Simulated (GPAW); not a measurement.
Write an ASE script for GPAW 26.7.0 that does the following.

```yaml
Task: relaxation of cell and atoms
Functional: PBEsol
Dispersion: D3(BJ)+ATM
Potentials_or_basis: PAW data sets generated in the run's folder for this functional
Cutoff: 800 eV
Basis: pw
k_mesh: 7 × 7 × 6
Occupations: fermi-dirac, width 0.05 eV
Spin: no spin polarisation
Maxiter: 150
Optimizer: BFGS
Fmax: 0.02 eV/Å
Max_steps: 60
Convergence: density=1e-05 forces=0.0001
```

The system is HfB2.

```
CELL_PARAMETERS angstrom
3.14000 0.00000 0.00000
-1.57000 2.71932 0.00000
0.00000 0.00000 3.48000
ATOMIC_POSITIONS crystal
Hf 0.00000 0.00000 0.00000
B 0.66667 0.33333 0.50000
B 0.33333 0.66667 0.50000
```

One way to write it, as run:

run.py

```python
from ase import Atoms
from ase.calculators.mixing import SumCalculator
from ase.filters import FrechetCellFilter
from ase.io import write
from ase.optimize import BFGS
from dftd3.ase import DFTD3
from gpaw import GPAW, PW, setup_paths

setup_paths.insert(0, '.')

atoms = Atoms(['Hf', 'B', 'B'],
              cell=[[3.14, 0.0, 0.0],
                    [-1.57, 2.7193197679, 0.0],
                    [0.0, 0.0, 3.48]],
              scaled_positions=[[0.0, 0.0, 0.0],
                                [0.6666666667, 0.3333333333, 0.5],
                                [0.3333333333, 0.6666666667, 0.5]],
              pbc=True)

calc = GPAW(mode=PW(800),
            xc='PBEsol',
            kpts={'size': (7, 7, 6), 'gamma': True},
            occupations={'name': 'fermi-dirac', 'width': 0.05},
            nbands=20,
            convergence={'density': 1e-05, 'forces': 0.0001},
            maxiter=150,
            txt='gpaw.txt')
atoms.calc = SumCalculator([calc, DFTD3(damping='d3bj', params_tweaks=dict(method='pbesol', atm=True))])
opt = BFGS(FrechetCellFilter(atoms), trajectory='relax.traj', logfile='-')
done = opt.run(fmax=0.02, steps=60)
calc.write('gs.gpw')
write('result.traj', atoms)
print('Converged:', done)
print('Cell:', atoms.cell.cellpar().round(4))
print('Volume:', round(atoms.get_volume(), 4))
print(atoms.get_scaled_positions().round(5))
```

Potentials or basis: PAW data sets generated in the run's folder for this functional, pw.

Launch:

```console
$ gpaw-setup -f PBEsol B Hf
$ OMP_NUM_THREADS=1 python run.py
```

It gave:

```
Relaxed volume                         : 9.60 Å³/atom
Relaxed cell                           : a = 3.114 Å, b = 3.114 Å, c = 3.430 Å, α = 90.00°, β = 90.00°, γ = 120.00°
Space group after relaxing (to 0.05 Å) : P6/mmm (No. 191)
Energy gained by relaxing              : 8.0 meV/atom
Ionic steps                            : 6
Pressure after relaxing                : -0.2 GPa
Band gap on the k mesh                 : none (metal or under the smearing width)
Dispersion energy per atom             : -0.324 eV
```

Caveat: the real-space grid changes only in steps as the cell moves; pairwise dispersion overbinds metals, which lowers pressure and volume.

Wall time 79 s on 1 thread of Arm Neoverse V2, on a shared host, peak memory 0.27 GiB.
